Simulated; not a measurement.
Theory: DFT PBE, scalar-relativistic, plane waves, PAW. All cells share a 420 eV cutoff and Γ-centred k meshes spaced at most about 0.3 Å⁻¹ (about 0.25 or finer for metals, 2π included). Collinear spin in cells that started with moments and kept them past the coarse steps, no spin elsewhere.

All energies are static (0 K, no zero-point motion).

Two relaxed structures of Mo₂SeS₃:

A. (no spin)

```yaml
crystal:
  lattice:
    - [3.25013, 0.00000, 0.00000]
    - [-1.62507, 2.81470, 0.00000]
    - [0.00000, 0.00000, 11.47597]
  atoms:
    - { symbol: Mo, position: [0.33333, 0.66667, 0.16824] }
    - { symbol: Mo, position: [0.33333, 0.66667, 0.83176] }
    - { symbol: Se, position: [0.00000, 0.00000, 0.00000] }
    - { symbol: S, position: [0.00000, 0.00000, 0.50000] }
    - { symbol: S, position: [0.00000, 0.00000, 0.29576] }
    - { symbol: S, position: [0.00000, 0.00000, 0.70424] }
```

B. (site moments under 0.1 μB)

```yaml
crystal:
  lattice:
    - [4.97368, 0.00000, 0.00000]
    - [0.00000, 4.97368, 0.00000]
    - [0.00000, 0.00000, 4.64799]
  atoms:
    - { symbol: Mo, position: [0.50000, 0.00000, 0.31843] }
    - { symbol: Mo, position: [0.00000, 0.50000, 0.31843] }
    - { symbol: Se, position: [0.00000, 0.00000, 0.14304] }
    - { symbol: S, position: [0.50000, 0.50000, 0.29875] }
    - { symbol: S, position: [0.50000, 0.00000, 0.79594] }
    - { symbol: S, position: [0.00000, 0.50000, 0.79594] }
```

Question: Which form is favoured at zero pressure, and by what margin per atom?

Answer: They are level within the accuracy (4 meV/atom apart, with B the lower in these runs). A has space group P-6m2 (No. 187), 17.5 Å³/atom and no gap on its mesh; B has space group P4mm (No. 99), 19.2 Å³/atom and no gap. A holds S–S units of three or more atoms (shortest 2.34 Å); in B the shortest S–S distance is 3.39 Å. In A, Mo is surrounded by 3 S at 2.38 Å and 3 Se at 2.69 Å; around Se lie 6 Mo at 2.69 Å, 6 Se at 3.25 Å and 2 S at 3.39 Å; S on a site of symmetry -6m2 is surrounded by 2 S at 2.34 Å; 1 more site not described. In B, around Mo lie 1 S at 2.22 Å, 3 S at 2.43–2.49 Å and 2 Se at 2.62 Å; Se is surrounded by 4 Mo at 2.62 Å and 4 S at 2.96 Å; S on a site of symmetry 4mm is surrounded by 4 Mo at 2.49 Å; 1 more site not described. Both come from invented guesses. A third cell relaxed alike, in P3m1 (a Materials Project cell), lies 0.75 eV/atom below the lower of the two.

The k mesh leaves some 4 meV/atom of noise in the energy of each metallic cell. Cells relaxed within their symmetry can be saddle points.

The near-tie is between two unfavourable bonding arrangements, not two competitive polymorphs: the P3m1 cell lies 0.75 eV/atom below the lower of them. In A, the linear S₃ unit has contacts of 2.34 Å, well beyond a normal S–S single bond, which suggests weak, electron-rich three-centre bonding. Sulfur held in such a unit takes up fewer electrons than separate sulfides would, leaving Mo formally more reduced than the d² Mo(IV) of the familiar dichalcogenides. The extra electrons probably enter states above the filled d band that gives trigonal-prismatic Mo(IV) its gap, consistent with the metallic result.

B has no S–S bonds and can be counted as Mo(IV), but in its distorted octahedral environment two d electrons only partly fill the t₂g-derived states, so it too is metallic. The much lower energy of the P3m1 cell would fit layered, prismatic Mo(IV), though its structure isn't given. Between A and B, compression should favour the denser A, at least initially.

Timing: 3 of the runs behind this (PBE cell relaxation; inputs of 6 atoms) needed 86 s to 17 min of wall time each, on one thread of Arm Neoverse N1. Launch command: `dft run input.yaml --threads 1 --pin off --max-ram 2560MiB --backend cpu --events-out ev --progress --plain --runs-dir out`. The hosts were shared with other jobs. The program was a development build.
